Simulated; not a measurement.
AgAu: the effect of functional

The system is AgAu.

```xyz
2
Lattice="1.4379 0.8302 4.6667 -1.4379 0.8302 4.6667 0.0000 -1.6603 4.6667" Properties=species:S:1:pos:R:3 pbc="T T T"
Au    0.0000    0.0000    7.0001
Ag    0.0000    0.0000    0.0000
```

The cell comes from a database or a generator and needn't be the stable form of this composition.

The cell isn't the ideal one: volume scaled by 0.96.

Alike in all runs:

```yaml
Program: an electronic-structure code
Task: single point
Potentials_or_basis: built-in PAW
k_mesh: 11 × 11 × 11
Occupations: fermi-dirac, width 0.05 eV
Spin: no spin polarisation
```

```csv
functional,cutoff,pressure (GPa)
LDA,420 eV (not typed: the program's choice for these potentials),-4.1
PBEsol,420 eV (not typed: the program's choice for these potentials),0.7
r2SCAN,500 eV (not typed: the program's choice for these potentials),?
```

**Question.** What does the run with functional r2SCAN give?

**Answer.** Pressure 5.6 GPa.

Caveats: the PAW data sets come from PBE, with cores solved anew for the run's functional, which leaves a small shift of forces and pressure.

Wall time of the runs with 2 atoms in the input: LDA single point, 4.6 s; PBEsol single point, 4.6 s; r2SCAN single point, 13 s. They ran on one thread of Intel Xeon at 2.3 GHz. The times give a sense of scale, and aren't a controlled comparison. The hosts were shared, and the program was a development build.
